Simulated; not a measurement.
## KThCuS₃: K-41 NMR of the central transition

Cell: a refined structure from the COD (listed for 571 K), its atoms then relaxed with PBE in this cell.

```cif
data_KThCuS3
_symmetry_space_group_name_H-M 'Cmcm'
_symmetry_Int_Tables_number 63
_cell_length_a 4.0763
_cell_length_b 13.8640
_cell_length_c 10.5410
_cell_angle_alpha 90.000
_cell_angle_beta 90.000
_cell_angle_gamma 90.000
loop_
_atom_site_label
_atom_site_type_symbol
_atom_site_symmetry_multiplicity
_atom_site_Wyckoff_symbol
_atom_site_fract_x
_atom_site_fract_y
_atom_site_fract_z
K K 4 c 0.5000 0.2444 0.7500
Th Th 4 a 0.0000 0.0000 0.5000
Cu Cu 4 c 0.5000 0.0309 0.2500
S7 S 4 c 0.5000 0.4347 0.2500
S9 S 8 f 0.5000 0.1262 0.4310
```

One atom of each set is listed; the run and its k-mesh use a cell of 12 atoms with edges of 7.23, 7.23, 10.54 Å.

Level of theory: DFT, PBE, plane waves and PAW, scalar-relativistic, 420 eV cutoff, Γ-centred 7×7×3 k-points, Fermi–Dirac smearing 0.02 eV.

K-41 has I = 3/2 and Q = 73.40 mb (Pyykkö 2018); at 35.2 T its Larmor frequency is ν₀ = 38.4 MHz. Only the quadrupole interaction is simulated: positions count from each site's isotropic chemical shift, and J coupling is left out, as are shift anisotropy and dipolar coupling, which fast spinning averages.

Problem. Give C_Q, η, the quadrupolar product P_Q = |C_Q|(1 + η²/3)^½, the second-order isotropic shift and the breadth of the pattern (fast magic-angle spinning) for each K site.

Solution. 

| site | first shell | C_Q (MHz) | η | P_Q (MHz) | δ_QIS (ppm) | breadth (kHz) |
| --- | --- | --- | --- | --- | --- | --- |
| K | 8 S at 3.21–3.74 Å; also 3 Cu at 3.72–3.82 Å, 2 K at 4.08 Å | -0.749 | 0.80 | 0.825 | -11.5 | 1.00 |

δ_QIS = −(ν_Q²/30ν₀²)[I(I+1) − 3/4](1 + η²/3) × 10⁶ ppm with ν_Q = 3|C_Q|/[2I(2I−1)]; it falls as 1/B₀² in ppm, and the breadth as 1/B₀ in kHz.

Cost: a run of the calculation behind this (12 atoms in its input) took 2.7 min (wall time) on one thread of Arm Neoverse V2. Command: `dft run input.yaml --threads 1 --pin off --max-ram 3072MiB --backend cpu --events-out ev --progress --plain --runs-dir out`. The host was shared, and the program was a development build.
